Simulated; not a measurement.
## Relaxing Al4In4CuSb8

Method: DFT PBEsol, scalar-relativistic, plane waves, PAW. Settings: 420 eV cutoff, 3×3×3 k-mesh, Gaussian smearing of 0.02 eV, collinear spin.

What was changed: Cu interstitial, charge +0, atoms relaxed.

Spin-orbit coupling is left out, which matters for the bands and energies of heavy elements. The starting moments were lost, and the run ended without a moment.

In a supercell of 17 atoms the defect feels its periodic images, and the cell reads as a metal on the mesh, so a level in the gap can't be told from a carrier in the bands.

Command:

```bash
dft run input.yaml --threads 4 --pin off --max-ram 10240MiB --backend cpu --events-out ev --progress --plain --runs-dir out
```

Input:

```yaml
crystal:
  lattice:
    - [4.4775490543, -4.4775490543, -6.3307047653]
    - [4.4775490543, 4.4775490543, 6.3307047653]
    - [-4.4775490543, -4.4775490543, 6.3307047653]
  atoms:
    - { symbol: Al, position: [0.5, 0.5, 0.0] }
    - { symbol: Al, position: [0.0, 0.5, 0.5] }
    - { symbol: Al, position: [0.0, 0.0, 0.0] }
    - { symbol: Al, position: [0.5, 0.0, 0.5] }
    - { symbol: In, position: [0.5, 0.5, 0.5] }
    - { symbol: In, position: [0.0, 0.5, 0.0] }
    - { symbol: In, position: [0.0, 0.0, 0.5] }
    - { symbol: In, position: [0.5, 0.0, 0.0] }
    - { symbol: Sb, position: [0.75, 0.6167466709, 0.3667466709] }
    - { symbol: Sb, position: [0.25, 0.6167466709, 0.8667466709] }
    - { symbol: Sb, position: [0.25, 0.1167466709, 0.3667466709] }
    - { symbol: Sb, position: [0.75, 0.1167466709, 0.8667466709] }
    - { symbol: Sb, position: [0.75, 0.6332533291, 0.8832533291] }
    - { symbol: Sb, position: [0.25, 0.6332533291, 0.3832533291] }
    - { symbol: Sb, position: [0.25, 0.1332533291, 0.8832533291] }
    - { symbol: Sb, position: [0.75, 0.1332533291, 0.3832533291] }
    - { symbol: Cu, position: [-0.0064365564, 0.2566265564, 0.2377592325], spin: 1.0 }
basis:
  ecutwfc: 420
  xc_grid: 2
kpoints:
  mp_grid: { grid: [3, 3, 3], shift: [0.0, 0.0, 0.0] }
hamiltonian:
  xc: pbesol
scf:
  occupations: { method: gaussian, width: 0.02 }
output:
  forces: true
  stress: false
  eigenvalues: true
  populations: true
  write_density: true
  write_potential: true
  elf: true
  volumetric_format: npy
magnetization:
  spin_polarized: true
relax:
  adjacent_minimum: "off"
  f_tol: 0.02
  max_steps: 60
```

F is the free energy.

Steps:

| step | F − F(1) (eV) | largest force component (eV/Å) |
| --- | --- | --- |
| 1 | 0.0000 | 0.183 |
| 2 | -0.0019 | 0.150 |
| 3 | -0.0239 | 0.032 |
| 4 | -0.0274 | 0.018 |
| 5 | -0.0309 | 0.029 |
| 6 | -0.0320 | 0.029 |
| 7 | -0.0374 | 0.078 |
| 8 | -0.0429 | 0.092 |
| 9 | -0.0667 | 0.062 |
| 10 | -0.0692 | 0.012 |
| 11 | -0.0692 | 0.012 |

Relaxed structure:

```yaml
crystal:
  lattice:
    - [4.47755, -4.47755, -6.33070]
    - [4.47755, 4.47755, 6.33070]
    - [-4.47755, -4.47755, 6.33070]
  atoms:
    - { symbol: Al, position: [0.50895, 0.49353, 0.00212] }
    - { symbol: Al, position: [0.00656, 0.48646, 0.49219] }
    - { symbol: Al, position: [0.99972, 0.99815, 0.99745] }
    - { symbol: Al, position: [0.48208, 0.01649, 0.49658] }
    - { symbol: In, position: [0.51871, 0.51335, 0.50645] }
    - { symbol: In, position: [0.01413, 0.50331, 0.00093] }
    - { symbol: In, position: [0.99405, 0.98790, 0.50648] }
    - { symbol: In, position: [0.49801, 0.98714, 0.00064] }
    - { symbol: Sb, position: [0.75996, 0.60681, 0.36665] }
    - { symbol: Sb, position: [0.25588, 0.60479, 0.86036] }
    - { symbol: Sb, position: [0.23034, 0.13154, 0.36107] }
    - { symbol: Sb, position: [0.75068, 0.11514, 0.86528] }
    - { symbol: Sb, position: [0.76053, 0.63251, 0.88864] }
    - { symbol: Sb, position: [0.26900, 0.64779, 0.38792] }
    - { symbol: Sb, position: [0.25657, 0.12848, 0.88865] }
    - { symbol: Sb, position: [0.74160, 0.11962, 0.38758] }
    - { symbol: Cu, position: [0.94680, 0.28360, 0.22876] }
```

The run converged. The run took 6.6 min on 4 threads of Intel(R) Xeon(R) 6975P-C (Granite Rapids) (shared host), peak memory 2.5 GiB.